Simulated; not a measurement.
## Lu₂Sn₂O₇, one structure, two calculations

Cell: a computed structure from the Materials Project (it need not be an observed phase), atoms as given.

Space group Fd-3m:1 (No. 227); a = 10.2654 Å.

```
site  Wyckoff  site symmetry       x       y       z
  Lu      16d           .-3m  0.3750  0.3750  0.6250
  Sn      16c           .-3m  0.3750  0.3750  0.1250
  O9       8b           -43m  0.2500  0.2500  0.7500
 O11      48f           2.mm  0.7500  0.5333  0.2500
```

One atom of each set is listed; the run and its k-mesh use a cell of 22 atoms with edges of 7.26, 7.26, 7.26 Å.

First run. All values are calculated (DFT, PBE, plane waves and PAW, scalar-relativistic, 420 eV cutoff, Γ-centred 4×4×4 k-points, Fermi–Dirac smearing 0.02 eV), not measured.

```
site  V_zz (10²¹ V/m²)     η
  Lu            -19.11  0.00
  Sn             11.43  0.00
 O11             -5.30  0.07
```

Second run. The same atoms and settings, except that the functional is r2SCAN and the cutoff is 500 eV.

**Question.** What does the second run give?

**Answer.** 

```tsv
site	V_zz	η	change of V_zz
Lu	-20.0	0.00	-0.89
Sn	11.49	0.00	+0.06
O11	-5.24	0.03	+0.06
```

The largest change of V_zz is on Lu, from -19.11 to -20.0. In per cent, |V_zz| changes by +5 on Lu, +1 on Sn, -1 on O (all sites that start above 0.5). Sites without a gradient aren't listed. Isomer shifts (Sn against SnO₂, from the density at the nucleus and a line fitted to measured compounds for each functional; the lines scatter by about 0.1 mm/s, so smaller changes between functionals mean little): Sn 0.08 → 0.09 mm/s.

Without spin–orbit coupling the gradients at and beside Lu can be off by some per cent, at some sites by more.
For the first run: At this cell the PBE pressure is 8 GPa, so with PBE the cell would grow if it were relaxed. The entry's cell may itself be off.
For the second run: With these PAW files V_zz is typically within 2 to 3 % of all-electron values, but misses above 10 % occur on Sn.

Timing: of two timed runs behind this (inputs of 22 atoms), the shorter needed 39 s of wall time and the longer 75 s, on one thread of Arm Neoverse V2. Launch command: `dft run input.yaml --threads 1 --pin off --max-ram 2560MiB --backend cpu --events-out ev --progress --plain --runs-dir out`. The hosts were shared, and the program was a development build.
